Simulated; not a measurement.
**How long does this run take?**

```yaml
crystal:
  lattice:
    - [2.582977, -8.050358, 0.0]
    - [2.582977, 8.050358, 0.0]
    - [-1.257224, 0.0, 5.327641]
  atoms:
    - { symbol: Ca, position: [0.076487, 0.220054, 0.855581] }
    - { symbol: Ca, position: [0.220054, 0.076487, 0.355581] }
    - { symbol: Zn, position: [0.742181, 0.241489, 0.496836] }
    - { symbol: Zn, position: [0.241489, 0.742181, 0.996836] }
    - { symbol: Si, position: [0.621171, 0.345575, 0.976602] }
    - { symbol: Si, position: [0.345575, 0.621171, 0.476602] }
    - { symbol: H, position: [0.927709, 0.76195, 0.773178] }
    - { symbol: H, position: [0.76195, 0.927709, 0.273178] }
    - { symbol: H, position: [0.687784, 0.663882, 0.598552] }
    - { symbol: H, position: [0.663882, 0.687784, 0.098552] }
    - { symbol: O, position: [0.896117, 0.813173, 0.639424] }
    - { symbol: O, position: [0.813173, 0.896117, 0.139424] }
    - { symbol: O, position: [0.668283, 0.954897, 0.543133] }
    - { symbol: O, position: [0.954897, 0.668283, 0.043133] }
    - { symbol: O, position: [0.563742, 0.150511, 0.148625] }
    - { symbol: O, position: [0.150511, 0.563742, 0.648625] }
    - { symbol: O, position: [0.524818, 0.207502, 0.678034] }
    - { symbol: O, position: [0.207502, 0.524818, 0.178034] }
    - { symbol: O, position: [0.348533, 0.438942, 0.550036] }
    - { symbol: O, position: [0.438942, 0.348533, 0.050036] }
kpoints:
  mp_grid: { grid: [5, 5, 4] }
scf:
  occupations: { method: fermi_dirac, width: 0.02 }
hamiltonian:
  xc: r2scan
  pseudopotentials: { kind: paw }
output:
  forces: true
  stress: true
  populations: true
  efg:
    quadrupole_moments_barn: { Ca: -0.0408, Zn: 0.122, H: 0.00285783, O: -0.02558 }
    contact_densities: true
```

```sh
dft run input.yaml --threads 1 --pin off --max-ram 2560MiB --backend cpu --events-out ev --progress --plain --runs-dir out
```

It runs on 1 thread of Intel Xeon Platinum 8488C (Sapphire Rapids) (x86_64; 16 cores open to the job, memory cap 2.5 GiB, no GPU), a shared host with a load of 0.3 a core.

Problem. Estimate the wall time and the peak memory.

Solution. About 1.9 min of wall time (1.8 min of CPU time) and 1.4 GiB. The run holds 116 valence electrons in 78 bands, about 5595 plane waves a k-point and 33 irreducible k-points, and took 9 SCF iterations. Times on a shared host vary by tens of per cent.
